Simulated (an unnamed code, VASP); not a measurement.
**Mn in VASP and in the unnamed code**

```xyz
2
Lattice="2.4813 0.0000 0.0000 -1.2406 2.1488 0.0000 0.0000 0.0000 4.0156" Properties=species:S:1:pos:R:3 pbc="T T T"
Mn    1.2406    0.7163    3.0117
Mn    0.0000    1.4326    1.0039
```

This isn't the form of Mn at room conditions, which is a 58-atom cubic cell.

Alike in both runs: functional PBE; k mesh 21 × 21 × 10; occupations gaussian, width 0.1 eV; no spin polarisation.

The unnamed code relaxed the structure, and its values are those at the end. VASP's run is a single point on that final structure, the one shown.

|  | VASP | unnamed code |
| --- | --- | --- |
| version | VASP 6.6.1 | unnamed code |
| potentials or method | VASP PAW PBE potentials, release 64 (Mn_pv) | scalar-relativistic, plane waves, PAW |
| plane-wave cutoff (eV) | 520 | 420 |
| valence electrons in the cell | 26 | 30 |

The unnamed code gave:

| Quantity | Value |
| --- | --- |
| gap on the k mesh at the Fermi level (eV) | none |
| pressure (GPa) | 0.0 |

Problem. Estimate VASP's values.

Solution. gap on the k mesh at the Fermi level (eV): none; pressure (GPa): -0.1.

A gap of «none» marks a metal or a gap that the smearing closes. With one functional, cell and mesh, what is left measures potentials, basis and numerics. The two sets of potentials don't hold the same shells in valence.

Caveats: the run has no spin polarisation. Spin polarisation is off, so any magnetic state and its effect on volume and gap are missing.
